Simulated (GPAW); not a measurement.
The system is Al.

```
Al
1.0
    -1.59122    1.59122    1.59122
     1.59122   -1.59122    1.59122
     1.59122    1.59122   -1.59122
Al
1
Direct
  0.00000 0.00000 0.00000
```

This isn't the form of Al at room conditions, which is fcc.

```yaml
Program: GPAW 26.7.0
Task: relaxation of cell and atoms
Functional: PBEsol
Potentials_or_basis: PAW data sets generated in the run's folder for this functional
Cutoff: 600 eV
Basis: pw
k_mesh: 12 × 12 × 12
Occupations: fermi-dirac, width 0.05 eV
Spin: no spin polarisation
```

At the start: pressure 2.4 GPa; volume 16.12 Å³/atom.

Q: How do energy, volume and symmetry change on relaxing?

A: Over 3 steps the energy falls by 3.9 meV/atom and the volume is 16.62 Å³/atom (+3.1 %); space group Im-3m (No. 229, to 0.05 Å).

Step by step:
| step | energy change (eV) | largest force (eV/Å) | pressure (GPa) | volume (Å³) |
| --- | --- | --- | --- | --- |
| 1 | 0.0000 | 0.0000 | 2.44 | 16.12 |
| 2 | -0.0022 | 0.0000 | 1.58 | 16.29 |
| 3 | -0.0039 | 0.0000 | 0.04 | 16.62 |

Final structure:
```
Al
1.0
    -1.60754    1.60754    1.60754
     1.60754   -1.60754    1.60754
     1.60754    1.60754   -1.60754
Al
1
Cartesian
  0.0000 0.0000 0.0000
```

Caveat: the real-space grid changes only in steps as the cell moves.

Cost: the PBEsol cell relaxation behind this took 11 s (wall time) on one thread of Arm Neoverse V2. The host was shared with other jobs, which can slow a run.
